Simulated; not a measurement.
All numbers below come from DFT PBE, scalar-relativistic, plane waves, PAW. Settings: cutoff 420 eV, Γ-centred meshes spaced at most about 0.3 Å⁻¹ (2π included), Gaussian smearing. No spin polarisation.

These are static total energies at zero pressure.

Two forms of SnSe were relaxed alike.

A.

Space group Cmcm (No. 63). a = 4.296 Å, b = 12.076 Å, c = 4.304 Å, α = 90.00°, β = 90.00°, γ = 90.00°
```json
{"atom": "Sn", "site": "4c", "symmetry": "m2m", "x": "0.5000", "y": "0.6303", "z": "0.2500"}
{"atom": "Se", "site": "4c", "symmetry": "m2m", "x": "0.5000", "y": "0.8568", "z": "0.2500"}
```

B.

Space group P1 (No. 1). a = 6.163 Å, b = 7.139 Å, c = 7.154 Å, α = 79.79°, β = 64.73°, γ = 64.71°
```json
{"atom": "Sn", "site": "1a", "symmetry": "1", "x": "0.3135", "y": "0.7744", "z": "0.6343"}
{"atom": "Sn", "site": "1a", "symmetry": "1", "x": "0.7189", "y": "0.2255", "z": "0.3657"}
{"atom": "Sn", "site": "1a", "symmetry": "1", "x": "0.0850", "y": "0.6338", "z": "0.2276"}
{"atom": "Sn", "site": "1a", "symmetry": "1", "x": "0.9468", "y": "0.3662", "z": "0.7723"}
{"atom": "Se", "site": "1a", "symmetry": "1", "x": "0.5522", "y": "0.6326", "z": "0.2303"}
{"atom": "Se", "site": "1a", "symmetry": "1", "x": "0.4158", "y": "0.3674", "z": "0.7697"}
{"atom": "Se", "site": "1a", "symmetry": "1", "x": "0.7827", "y": "0.7708", "z": "0.6355"}
{"atom": "Se", "site": "1a", "symmetry": "1", "x": "0.1850", "y": "0.2292", "z": "0.3645"}
```

Question: Which form is favoured at zero pressure, and by what margin per atom?

Answer: A is lower, by 35 meV/atom. A has space group Cmcm (No. 63), 27.9 Å³/atom and a gap of 0.39 eV on its mesh; B has space group P1 (No. 1), 32.2 Å³/atom and a gap of 1.00 eV. Counting Se atoms around Sn (those within 1.25 times the shortest such distance or 1.15 times the sum of covalent radii; a plus sign parts nearer from farther groups), A has Sn 1+4 and B has Sn 3+2. In A, Sn is surrounded by 1 Se at 2.74 Å and 4 Se at 3.04 Å; Se has 1 Sn at 2.74 Å and 4 Sn at 3.04 Å. In B, Sn on its first site is surrounded by 3 Se at 2.77–2.88 Å and 2 Se at 3.28–3.43 Å; Sn on its second site has 3 Se at 2.77–2.88 Å and 2 Se at 3.28–3.43 Å; Se on its first site is surrounded by 3 Sn at 2.77–2.88 Å and 2 Sn at 3.28–3.42 Å; 5 more sites not described. Origin: A, reached from a measured cell (COD); B, invented, then shaken at random and relaxed again. The lowest form computed isn't among them: it has the GeS type, space group Pnma (No. 62), 28.3 Å³/atom, is reached from a Materials Project cell and lies 13 meV/atom below the best shown.

Weakly bound directions are ill-defined at this level, which has no dispersion term (Cmcm, P1), and this can change margins and order among such cells. Kohn–Sham gaps at this level usually fall short of measured ones. Cells relaxed within their symmetry can be saddle points. Some candidate types were left out of the draw beforehand, so a known form may be missing.

Of the two forms shown, Cmcm is favoured, but the GeS-type Pnma structure lies lower still. That agrees with the known behaviour of SnSe, which is Pnma at ambient conditions and transforms to Cmcm on heating. Static energies therefore don't contradict the existence of the Cmcm phase, which owes its stability at high temperature to vibrational entropy and anharmonicity.

Both environments are lopsided, as expected for Sn(II), whose 5s electrons mix with Se 4p and Sn 5p states to form a stereochemically active lone pair. P1 concentrates its bonding in three short Sn–Se bonds, with two much weaker contacts, whereas Cmcm has one short bond and four intermediate ones. The more open P1 packing probably narrows the bands and so contributes to its wider gap of 1.00 eV. Its higher energy shows that three short bonds alone don't secure the better structure; less favourable packing of the lone pairs is one possible reason. The missing dispersion contribution is unlikely to be another, since it would probably favour the denser Cmcm form.
